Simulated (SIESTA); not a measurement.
## TaC in SIESTA: the effect of strain zz

TaC:

```
Ta C
1.0
     3.14380    0.00000    0.00000
     0.00000    3.14380    0.00000
     0.00000    0.00000    4.26816
Ta C
2 2
Direct
  0.00000 0.00000 0.00000
  0.50000 0.50000 0.50000
  0.00000 0.00000 0.50000
  0.50000 0.50000 0.00000
```

The cell isn't the ideal one: cell strained along z.

Alike in all runs:

```yaml
Program: SIESTA 5.4.2
Task: single point
Functional: PBE
Potentials_or_basis: PseudoDojo 0.4 standard (PBE files)
Basis: DZP (energy shift 0.003 Ry; two zetas on semicore shells)
Grid_cutoff: 800 Ry
Energy_shift: 0.003 Ry
k_mesh: 8 × 8 × 6
Occupations: fermi-dirac, width 0.05 eV
Spin: no spin polarisation
```

Q: One run gave: pressure 11.0 GPa. Which strain zz did it use?
A. -0.02
B. -0.04
C. 0
D. 0.02
E. 0.04

A: C.

| strain zz | k mesh | pressure (GPa) |
| --- | --- | --- |
| -0.04 | 8 × 8 × 6 | 28.0 |
| -0.02 | 8 × 8 × 6 | 18.6 |
| -0.01 | 8 × 8 × 6 | 14.5 |
| 0 | 6 × 6 × 6 | 11.0 |
| 0.01 | 8 × 8 × 6 | 7.3 |
| 0.02 | 8 × 8 × 6 | 4.2 |
| 0.04 | 8 × 8 × 6 | -1.3 |

Caveats: short orbitals over semicore shells can move pressures by several GPa; the pressure doesn't fall as the volume grows, so the stress is unreliable here; the basis of atomic orbitals isn't converged, which shifts pressures, moduli and gaps.

Run times: 7 timed runs behind this (PBE single point; inputs of 4 to 8 atoms) took 67 s to 2.6 min of wall time each (median 75 s), on one thread of AMD EPYC 9R45 (Zen 5). The hosts were shared with other jobs, which can slow a run.
